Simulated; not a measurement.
Set up this calculation, as the native input.

| Item | Value |
| --- | --- |
| Task | single point |
| Functional | PBE |
| Potentials or basis | all-electron LAPW, scalar-relativistic |
| Cutoff | 257 eV (chosen from the basis error) |
| Basis error allowed | 0.001 eV/atom |
| k mesh | 8 × 8 × 8 |
| Occupations | gaussian, width 0.014 eV |
| Spin | no spin polarisation |

The system is AlAs.

```
CELL_PARAMETERS angstrom
0.00000 2.83040 2.83040
2.83040 0.00000 2.83040
2.83040 2.83040 0.00000
ATOMIC_POSITIONS crystal
As 0.75000 0.75000 0.75000
Al 0.00000 0.00000 0.00000
```

These files were run (other wordings do the same):

input.yaml

```yaml
crystal:
  lattice:
    - [0.0, 2.8304, 2.8304]
    - [2.8304, 0.0, 2.8304]
    - [2.8304, 2.8304, 0.0]
  atoms:
    - { symbol: As, position: [0.75, 0.75, 0.75] }
    - { symbol: Al, position: [0.0, 0.0, 0.0] }
kpoints:
  mp_grid: { grid: [8, 8, 8] }
scf:
  occupations: { method: gaussian, width: 0.014 }
hamiltonian:
  xc: pbe
  pseudopotentials: { kind: all_electron, lapw: { basis_error: 0.001 } }
output:
  forces: true
  stress: true
  eigenvalues: true
```

Potentials or basis: all-electron LAPW, scalar-relativistic.

Run with:

```sh
$ dft run input.yaml --threads 1 --pin off --max-ram 3072MiB --backend cpu --events-out ev --progress --plain --runs-dir out
```

Results of the run:

```yaml
Pressure: 2.6 GPa
Band_gap_on_the_k_mesh: 1.44 eV, indirect (least direct gap 2.05 eV)
```

It took 8 s on 1 thread of Arm Neoverse V2, on a shared host, peak memory 0.26 GiB.
